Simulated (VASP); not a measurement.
Here is a VASP 6.6.1 calculation.

The input INCAR:

```
SYSTEM = MoSe2
ALGO = Normal
EDIFF = 1E-6
ENCUT = 700
GGA = PS
ISIF = 2
ISMEAR = 0
LASPH = .TRUE.
LCHARG = .FALSE.
LREAL = .FALSE.
LWAVE = .FALSE.
NELM = 100
PREC = Accurate
SIGMA = 0.02
```

The input KPOINTS:

```
k-points
0
G
  9 9 1
  0 0 0
```

The input POSCAR:

```
MoSe2
1.0
    3.2708300000      0.0000000000      0.0000000000
   -1.6354100000      2.8326200000      0.0000000000
    0.0000000000      0.0000000000     34.9136300000
Mo Se
4 8
Direct
    0.6666700000      0.3333300000      0.9056000000
    0.6666700000      0.3333300000      0.2820400000
    0.3333300000      0.6666700000      0.7179600000
    0.3333300000      0.6666700000      0.0944000000
    0.3333300000      0.6666700000      0.9533300000
    0.3333300000      0.6666700000      0.3297000000
    0.6666700000      0.3333300000      0.7657000000
    0.6666700000      0.3333300000      0.1421300000
    0.3333300000      0.6666700000      0.8578700000
    0.3333300000      0.6666700000      0.2343000000
    0.6666700000      0.3333300000      0.6703000000
    0.6666700000      0.3333300000      0.0466700000
```

Potentials or basis: VASP PAW PBE potentials, release 64 (Mo_sv, Se).

Run with:

```console
$ cat potpaw_PBE.64/Mo_sv/POTCAR potpaw_PBE.64/Se/POTCAR > POTCAR
$ mpirun -np 1 vasp_std > vasp.out
```

(1) What does it give for the largest force?

(2) Estimate the band gap on the k mesh.

Results:

(1) 0.005 eV/Å.

(2) 1.10 eV, indirect (least direct gap 1.51 eV).

Caveat: the PAW data sets were made with another functional, which shifts forces and pressure a little.

The PBEsol single point behind this (12 atoms in its input) took 14 min of wall time on one MPI rank of Intel Xeon 6975P-C (Granite Rapids). The host was shared with other jobs, which can slow a run.
